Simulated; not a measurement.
# ZrS (Fm-3m): notebook, part 2 of 2

Earlier steps stand in the parts before.

### Step 4. Phonons, PBEsol

Contents of input.yaml:

```yaml
crystal:
  lattice:
    - [0.0, 2.625, 2.625]
    - [2.625, 0.0, 2.625]
    - [2.625, 2.625, 0.0]
  atoms:
    - { symbol: Zr, position: [0.0, 0.0, 0.0] }
    - { symbol: S, position: [0.5, 0.5, 0.5] }
kpoints:
  mp_grid: { grid: [7, 7, 7] }
scf:
  occupations: { method: fermi_dirac, width: 0.05 }
hamiltonian:
  xc: pbesol
  pseudopotentials: { kind: all_electron, lapw: { basis_error: 0.001 } }
output: {}
phonons:
  method: fd
  supercell: [1, 1, 1]
```

Potentials or basis: all-electron LAPW, scalar-relativistic.

On the command line:

```
> dft run input.yaml --threads 1 --pin off --max-ram 3072MiB --backend cpu --events-out ev --progress --plain --runs-dir out
```

Standard output:

```text
Warning: RAYON_NUM_THREADS=1 ignored (pool sized by the plan → 1); use --threads N
LAPW: plane waves up to 7.662 Å⁻¹, error target 1.0e-3 eV per atom; small_component_spin mean_spin; S in spheres of 1.151 Å, 14 of its electrons in bands, Dirac shells []; Zr in spheres of 1.395 Å, 28 of its electrons in bands, Dirac shells [] (how accurate: hamiltonian.pseudopotentials.lapw.basis_error, Limitations)
Engine: dft, aarch64-unknown-linux-gnu
Pseudopotentials: kind: all_electron
Pseudopotential: Zr, LAPW, valence charge 28, lapw/all_electron/scalar/gaussian/Zr, Koelling and Harmon's equation, gaussian nucleus
Pseudopotential: S, LAPW, valence charge 14, lapw/all_electron/scalar/gaussian/S, Koelling and Harmon's equation, gaussian nucleus
Functional definition: PBEsol
  exchange = pbesol_x
  correlation = pbesol_c
Crystal: 2 atoms, lattice volume = 36.176 Å³
Basis set: ecut = 223.6747079918572 eV, 283 PW (Γ), exchange–correlation at level 2
Bands: 26, of which v1, the nominal top of the filled ones, is band 21 counted from 1 (20 counted from 0)
Symmetry: 48 space group operations
k-points: 20 of 343
Non-local potential: Zr, projectors of the file, none
Non-local potential: S, projectors of the file, none
Initial density: superposition of atomic densities (chi_scale 0.1, normalization cell, long waves kept (reshape's long-wave potential 0.00 eV rms))
Initial wavefunctions: plane waves of lowest kinetic energy (no species holds an atomic orbital)
Functional: x = pbesol(κ = 0.804, μ = 0.12345679012345678), c = pbesol(β = 0.046)
iter 1 solved again at ethr=9.92e-4 eV; its pass at ethr=1.00e-1 eV (dr2=4.17e-1 eV) is discarded
SCF iter   1: F=—  HF=-108720.650478 eV  |F-HF|=—  |Δ(HF+E_count)|=         —  Δρ=2.52e-2  dr2=4.18e-1  ethr=9.92e-4  ⟨swp⟩=2.0  Hψ=3312  notcnv=0
preconditioner: auto → Kerker (q_TF=auto, 2.797 Å⁻¹)  [metal: Δε(μ)=0.074 eV  Ē_g=9.576 eV  σ=0.050 eV  W_gap=0.34  n_scr=14 (ndim 8)  ℏωp=19.5 eV  f_vac=0.000  D(μ)=1.14/eV (n_scr^D=8)]
SCF iter   2: F=—  HF=-108720.515950 eV  |F-HF|=—  |Δ(HF+E_count)|=   1.35e-1  Δρ=1.25e-2  dr2=1.03e-1  ethr=9.92e-4  ⟨swp⟩=2.0  Hψ=1654  notcnv=0
SCF iter   3: F=—  HF=-108720.504450 eV  |F-HF|=—  |Δ(HF+E_count)|=   1.15e-2  Δρ=7.83e-3  dr2=4.20e-2  ethr=2.46e-4  ⟨swp⟩=2.0  Hψ=1567  notcnv=0
iter 4 solved again at ethr=1.32e-6 eV; its pass at ethr=1.00e-4 eV (dr2=5.53e-4 eV) is discarded
SCF iter   4: F=—  HF=-108720.499606 eV  |F-HF|=—  |Δ(HF+E_count)|=         —  Δρ=1.53e-3  dr2=5.56e-4  ethr=1.32e-6  ⟨swp⟩=2.0  Hψ=2661  notcnv=0
[... 34 lines left out ...]
Free energy (F): -108720.498699 eV
Harris-Foulkes:  -108720.498699 eV  (|F-HF|=5.09e-10)
Internal energy: -108720.486236 eV  (E = F + TS)
E sigma→0 (E₀):  -108720.492468 eV
Entropy (-TS):   -0.012463 eV (-6.231 meV/atom)
Fermi energy:    16.058125 eV
--- Per-component energies (eV) ---
  E_band       = -4561.251255
  E_kinetic    = 111972.643785
  E_xc         = -3737.573920
  E_electrostatic = -216955.556101  (all electrons and nuclei)
  E_smearing   = -0.012463  (= −TS)
  E_closure    = 0.000000  (closes the sum)
  E_atoms      = -108705.247569  (free atoms, spherical and without spin; not in F)
  Σ components = -108720.498699   (vs F -108720.498699, Δ=0.00e0)
  Basis errors (estimates in eV, not in F): energy 3.7e-4 per atom: plane waves 3.3e-4 (1.9e-4 summed), levels above the bands 3.6e-57, relativity 1.7e-8, radial functions 4.0e-5, core shells 7.4e-7; eigenvalues (radial functions only) 6.6e-7; not estimated: angular momenta, meshes, grids; target (lapw.basis_error) 1.0e-3; muffin-tin radii S 1.151 Å, Zr 1.395 Å
--- Forces (eV/Å), atoms counted from 1 ---
  atom   1  Zr    -0.00000000     0.00000000     0.00000000
  atom   2  S      0.00000000    -0.00000000     0.00000000
  max |Σ_I F_I| component: 1.58e-30 eV/Å
--- Band table (eV; the first three rows and the last of 20) ---
  k-point 0: bands = ["-296.5282", "-296.5282", "-296.5282", "-190.8654", "-153.9594", "-153.9594", "-153.9470", "-153.9470", "-153.9470", "-135.9195", "-135.9195", "-135.9195", "-33.8397", "-11.8284", "-11.8284", "-11.8284", "0.2779", "12.5905", "12.5905", "12.5905", "14.7081", "14.7081", "14.7081", "15.3760", "15.3760", "17.8781"]
  k-point 1: bands = ["-296.5282", "-296.5282", "-296.5282", "-190.8654", "-153.9594", "-153.9594", "-153.9470", "-153.9470", "-153.9470", "-135.9195", "-135.9195", "-135.9195", "-33.8348", "-11.8963", "-11.8342", "-11.8342", "0.5305", "11.3179", "11.7820", "11.7820", "15.1141", "15.1141", "15.1278", "16.5693", "16.5693", "18.9535"]
  k-point 2: bands = ["-296.5282", "-296.5282", "-296.5282", "-190.8654", "-153.9594", "-153.9594", "-153.9470", "-153.9470", "-153.9470", "-135.9195", "-135.9195", "-135.9195", "-33.8238", "-12.0444", "-11.8472", "-11.8472", "1.1539", "9.4680", "10.7640", "10.7640", "15.7903", "16.1030", "16.1030", "18.8050", "18.8050", "20.2930"]
  k-point 19: bands = ["-296.5282", "-296.5282", "-296.5282", "-190.8654", "-153.9594", "-153.9594", "-153.9470", "-153.9470", "-153.9470", "-135.9195", "-135.9195", "-135.9195", "-33.8059", "-12.0302", "-12.0266", "-11.9266", "1.4633", "9.6658", "10.0903", "10.4621", "15.5507", "16.7261", "18.1210", "18.3360", "18.6121", "22.6994"]
--- Phonons: 2 displaced members + reference (amplitude 0.01 Å, Σ member SCF iterations 14) ---
  symmetry images taken by strict's conditions (phonons.symmetry_images: auto; settled by no image being taken that strict refuses)
  ASR residual: 2.920e-4 → 0.000e0 eV/Å²; symmetrization residual: 1.043e-4 eV/Å²
  largest component of a force at the reference: 1.8e-30 eV/Å
  ASR residual per site (eV/Å²): 2.06e-4 2.92e-4
  Γ frequencies (cm⁻¹): 0.00 0.00 0.00 216.62 216.62 216.62
  density of states and harmonic sums: on the 20×20×20 q-mesh, interpolated from the force constants of a 1×1×1 supercell (no non-analytic term)
  largest difference from the sums on the solved wave vectors: F 5.45e-1 eV, S 8.03e-4 and C_V 2.58e-4 eV/K
  zero-point energy: 0.053899 eV/cell   skipped modes (ω ≤ 0): 3   left out of the sums: 6.25e-5 of the cell's modes: C_V's classical limit lies that fraction below 3 k_B per atom; for a crystal, a wire or a layer, F and S can be off by more, and a phonons.interpolated_qmesh denser along its periods is the remedy for the sampling
```

phthermo.tsv:

```text
# format = dft-phthermo/1
# interpolated_qmesh = 20 20 20
# force_constants_supercell = 1 1 1
# non_analytic_term = not included (the non-analytic LO-TO correction is not applied to the interpolated dynamical matrix; polar crystals: no LO-TO splitting at GAMMA, and LO and other optical branches, acoustic branches and sound speeds, and with them the density of states and the thermodynamics, can be off between the wave vectors that the force constants were sampled on, most near GAMMA; a larger extent of the force constants narrows that region and is not shown to mend the acoustic slopes)
# zero_point_energy_ev = 5.3898717884e-2
# n_skipped_modes = 3
# share_of_modes_left_out = 6.2500000000e-5
# rigid_motions_known_by = geometry
# t_k	f_vib_ev	s_ev_per_k	c_v_ev_per_k
0.0000	5.3898717884e-2	0.0000000000e0	0.0000000000e0
10.0000	5.3897754560e-2	4.4013996486e-7	1.4962554520e-6
20.0000	5.3876928749e-2	4.9667768386e-6	1.7842730812e-5
30.0000	5.3763313673e-2	1.9689515403e-5	6.1174142857e-5
40.0000	5.3448430647e-2	4.4735007144e-5	1.1632572578e-4
50.0000	5.2845589029e-2	7.6713622491e-5	1.7189394432e-4
[... 93 lines left out ...]
990.0000	-8.3157284561e-1	1.3591130175e-3	5.1487968969e-4
1000.0000	-8.4518989341e-1	1.3642879441e-3	5.1492189736e-4
```

Run time: 23 s. Hardware: 1 thread of Arm Neoverse V2, shared host; peak memory 0.29 GiB.

What came out:

```yaml
Free_energy: -108720.4987 eV
Band_gap_on_the_k_mesh: none (metal or under the smearing width)
Highest_phonon_frequency_at_Γ: 217 cm⁻¹
```

Levels at points of the mesh, in eV from the Fermi level:
```tsv
k point	band 18	band 19	band 20	band 21	band 22	band 23	band 24	band 25
(0.00, 0.00, 0.00)	-3.47	-3.47	-3.47	-1.35	-1.35	-1.35	-0.68	-0.68
```

Phonon frequencies in cm⁻¹ (negative: imaginary):
```tsv
q point	frequencies
(0.000, 0.000, 0.000)	0 0 0 217 217 217
```

Caveat: the k mesh is thin for a metal, which can move the energy by tens of meV per atom; a metal's response needs a denser mesh.

### Step 5. The runs side by side

```tsv
task	level	k mesh	cutoff (eV)	gap on the mesh (eV)	pressure (GPa)
elastic constants	PBE	7 × 7 × 7	224	none	-1.5
band structure	RPBE	9 × 9 × 9	212	-	0.9
phonons	PBEsol	7 × 7 × 7	224	none	-
```

Alike in all rows: potentials or basis all-electron LAPW, scalar-relativistic; no spin polarisation; cell as given; smearing fermi-dirac 0.05 eV; basis error allowed 0.001 eV/atom.

Caveats: the k mesh is thin for a metal, which can move the energy by tens of meV per atom (some runs); a metal's response needs a denser mesh (some runs); elastic constants of metals need much finer meshes, so these are rough (some runs).

Compare energies only between runs with the same functional and basis.
